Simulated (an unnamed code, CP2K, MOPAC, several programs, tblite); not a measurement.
## K4BeP2 (R-3m) from semi-empirical methods to plane-wave DFT

A 7-atom cell of K4BeP2 started from a crystallographic database, relaxed with r2SCAN in the unnamed code, was computed with several methods. The symmetry is R-3m (No. 166, trigonal); a = 5.568 Å, c = 25.156 Å in the conventional setting, 32.17 Å³ an atom. K has 3 P at 3.34 Å and 3 Be at 3.40 Å; K has 4 P at 3.26–3.42 Å; Be has 2 P at 1.99 Å and 6 K at 3.40 Å; P has 1 Be at 1.99 Å and 7 K at 3.26–3.42 Å. No spin polarisation and no zero-point or thermal motion.

```
CELL_PARAMETERS angstrom
2.78424 1.60748 8.38531
-2.78424 1.60748 8.38531
0.00000 -3.21497 8.38531
ATOMIC_POSITIONS crystal
K 0.37670 0.37670 0.37670
K 0.62330 0.62330 0.62330
K 0.20856 0.20856 0.20856
K 0.79144 0.79144 0.79144
Be 0.00000 0.00000 0.00000
P 0.07892 0.07892 0.07892
P 0.92108 0.92108 0.92108
```

Gaps and times are for a single point on this cell; volume and bulk modulus come from each method's own relaxation or energy curve at fixed shape, which is too stiff where a cell has free coordinates or axes. Times are rough, from shared hosts (Arm Neoverse V1), and each method has its own mesh and cell size. A dagger marks a closed or tiny gap in a crystal that DFT finds insulating: a failure of the method or a wrong SCF state. A double dagger marks a value from a curve with shape and coordinates held. PM7 (MOPAC) and GFN1-xTB (tblite): levels, charges or heat of formation failed a check of plausibility, so no values are given. PM6 (MOPAC), PM7 (MOPAC), GFN1-xTB (tblite) treat a cluster of cells at its zone centre, which samples few k points: where these miss a band edge, the gap comes out too large for that reason alone. Gaps from k meshes are read at a limited set of points (mesh, symmetry points, PBE's band edges), so each method's own least gap may be somewhat smaller. xTB and the PM methods were fitted mostly to molecules, and can miss a solid's gap by electronvolts. Minimal bases can be far off for gaps. d marks a direct gap, i an indirect one (no mark: not told apart), a dash a value that wasn't computed or didn't pass its checks.

```json
{"method": "light PBE (260 eV, its own mesh)", "kind": "light plane-wave", "gap (eV)": "1.18 i", "own volume (Å³/atom)": "–", "bulk modulus (GPa)": "–", "atoms computed": "7", "processor time": "2.3 s"}
{"method": "PM7 (MOPAC)", "kind": "semi-empirical", "gap (eV)": "–", "own volume (Å³/atom)": "–", "bulk modulus (GPa)": "–", "atoms computed": "84"}
{"method": "PM6 (MOPAC)", "kind": "semi-empirical", "gap (eV)": "6.08", "own volume (Å³/atom)": "–", "bulk modulus (GPa)": "–", "atoms computed": "84"}
{"method": "GFN1-xTB (tblite)", "kind": "tight binding", "gap (eV)": "–", "own volume (Å³/atom)": "–", "bulk modulus (GPa)": "–", "atoms computed": "84"}
{"method": "PBE", "kind": "semilocal", "gap (eV)": "1.18 i", "own volume (Å³/atom)": "32.67", "bulk modulus (GPa)": "22‡", "atoms computed": "7", "processor time": "16 s"}
{"method": "r2SCAN", "kind": "semilocal", "gap (eV)": "1.55 i", "own volume (Å³/atom)": "32.17", "bulk modulus (GPa)": "23‡", "atoms computed": "7", "processor time": "40 s"}
{"method": "PBE/SZV (CP2K)", "kind": "small basis", "gap (eV)": "0.00†", "own volume (Å³/atom)": "–", "bulk modulus (GPa)": "–", "atoms computed": "7"}
{"method": "PBE/DZVP (CP2K)", "kind": "small basis", "gap (eV)": "1.22 i", "own volume (Å³/atom)": "33.12‡", "bulk modulus (GPa)": "20‡", "atoms computed": "7"}
```

Against r2SCAN (1.55 eV) and with closed or daggered gaps left aside, the nearest gap at the points sampled is that of PBE/DZVP (CP2K) (-0.33 eV) and the farthest that of PM6 (MOPAC) (+4.53 eV). r2SCAN is only a yardstick of convenience: semilocal gaps usually lie below measured ones, which GLLB-SC and hybrids aim to mend.

Volumes against r2SCAN's: PBE +1.6 %.

Runs without a result: GFN2-xTB (tblite) (single point), GLLB-SC (GPAW) (single point, out of time).
